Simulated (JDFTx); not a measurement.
YSb under changes of volume

One of the cells (29.647 Å³/atom); the others are scaled copies at fixed shape and fractional positions:

```xyz
2
Lattice="0.0000 3.0950 3.0950 3.0950 0.0000 3.0950 3.0950 3.0950 0.0000" Properties=species:S:1:pos:R:3 pbc="T T T"
Sb    0.0000    0.0000    0.0000
Y     3.0950    3.0950    3.0950
```

```yaml
Program: JDFTx 1.7.0 (patched build)
Functional: LDA
Potentials_or_basis: PseudoDojo-SR-LDA-0.4.1-standard with smoothed tails
Cutoff: 1143 eV
Density_cutoff: 9143 eV
k_mesh: 8 × 8 × 8
Occupations: fermi-dirac, width 0.05 eV
Spin: no spin polarisation
```

```tsv
volume (Å³/atom)	energy over the lowest point (meV/atom)	pressure (GPa)
27.868	0.00	-0.1
28.461	2.91	-1.5
29.054	10.77	-2.8
29.647	23.07	-3.9
30.240	?	?
30.833	59.29	-5.8
31.426	82.41	-6.7
```

Problem. What does the run at 30.240 Å³/atom give?

Solution. Energy over the lowest point 39.38 meV/atom; pressure -4.9 GPa.

Worked out: A Birch-Murnaghan fit of order 3 (a polynomial in V^(-2/3)) to the other rows has its minimum at 27.84 Å³/atom, just outside them, with B0 = V·E''(V) = 70 GPa and B' = 4.1. It gives 39.38 meV/atom at 30.240 Å³/atom, against the run's 39.38, and -dE/dV = -4.9 GPa, against -4.9.

Energies are extrapolated to zero smearing.

Time and hardware: 7 timed runs behind this (LDA equation of state; inputs of 2 atoms) took 2.4 to 2.8 min of wall time each (median 2.7 min), on one thread of Arm Neoverse V2. Launch command: `jdftx -c 1 -i YSb.in -o YSb.out`. The hosts were shared with other jobs.
